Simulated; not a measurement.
## VRu: the effect of functional

Crystal: VRu.

```
Ru V
1.0
     2.99000    0.00000    0.00000
     0.00000    2.99000    0.00000
     0.00000    0.00000    2.99000
Ru V
1 1
Direct
  0.00000 0.00000 0.00000
  0.50000 0.50000 0.50000
```

Alike in all runs:

| Quantity | Value |
| --- | --- |
| Program | unnamed code |
| Task | band structure |
| Potentials or basis | all-electron LAPW, scalar-relativistic |
| Basis error allowed | 0.001 eV/atom |
| k mesh | 9 × 9 × 9 |
| Occupations | fermi-dirac, width 0.05 eV |
| Spin | collinear spin, ferromagnetic start |
| Starting moments | [1.0, 2.0] μB |

| functional | cutoff | pressure (GPa) | moment (μB) |
| --- | --- | --- | --- |
| PBEsol | 280 eV (chosen from the basis error) | -4.7 | 0.41 |
| LDA | 280 eV (chosen from the basis error) | ? | ? |
| r2SCAN | 281 eV (chosen from the basis error) | 1.8 | 0.80 |

Task: What does the run with functional LDA give?

Result: Pressure -11.1 GPa; moment 0.00 μB.

Caveats: the starting moments weren't kept (some runs).

Wall time of the runs with 2 atoms in the input: PBEsol band structure, 20 s; r2SCAN band structure, 47 s; LDA band structure, 68 s. They ran on 2 threads of Arm Neoverse V1. This isn't a like-for-like benchmark. The hosts were shared with other jobs. The program was a development build.
